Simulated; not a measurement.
Energy landscape near a Li₃Hg structure

The calculation used DFT PBEsol, scalar-relativistic, plane waves, PAW.

Cutoff 420 eV; k points 12×12×12 on the computed 4-atom cell (Γ-centred); Gaussian smearing, width 0.10 eV; no spin polarisation.

Reference cell:

```yaml
crystal:
  lattice:
    - [0.00000, 3.28050, 3.28050]
    - [3.28050, 0.00000, 3.28050]
    - [3.28050, 3.28050, 0.00000]
  atoms:
    - { symbol: Li, position: [0.25000, 0.25000, 0.25000] }
    - { symbol: Li, position: [0.75000, 0.75000, 0.75000] }
    - { symbol: Li, position: [0.50000, 0.50000, 0.50000] }
    - { symbol: Hg, position: [0.00000, 0.00000, 0.00000] }
```

Each variant moves atoms of this cell by the vectors given, if any (Å), and then applies a symmetric strain (tensor components, Cartesian axes). The reference cell isn't relaxed at this level. Energies are per atom at zero smearing, counted from the lowest variant. Pressure is positive in compression.

1. strain (xx yy zz yz xz xy, %) -0.16 -0.16 -0.16 0.00 0.00 0.00
2. strain (xx yy zz yz xz xy, %) -1.18 -1.18 -1.18 0.00 0.00 0.00
3. strain (xx yy zz yz xz xy, %) 0.22 0.22 0.22 0.00 0.00 0.00
4. strain (xx yy zz yz xz xy, %) -1.72 -1.72 -1.72 0.00 0.00 0.00

| result | ΔE (meV/atom) | P (GPa) |
| --- | --- | --- |
| A | 4.5 | -1.40 |
| B | 0.0 | 0.05 |
| C | 2.9 | -1.14 |
| D | 0.3 | -0.39 |

(1) Which variant gave which result?

Spin–orbit coupling is left out, which can shift energies with elements as heavy as these.

## Answers

(1) A is 3, B is 4, C is 1, D is 2. The pressure falls as the cell grows: from the smallest volume to the largest the variants are 4, 2, 1, 3.

Timing: 4 timed runs behind this (PBEsol single point; inputs of 4 atoms) took 2.1 to 2.7 s of wall time each, on one thread (processor not recorded). The program was a development build.
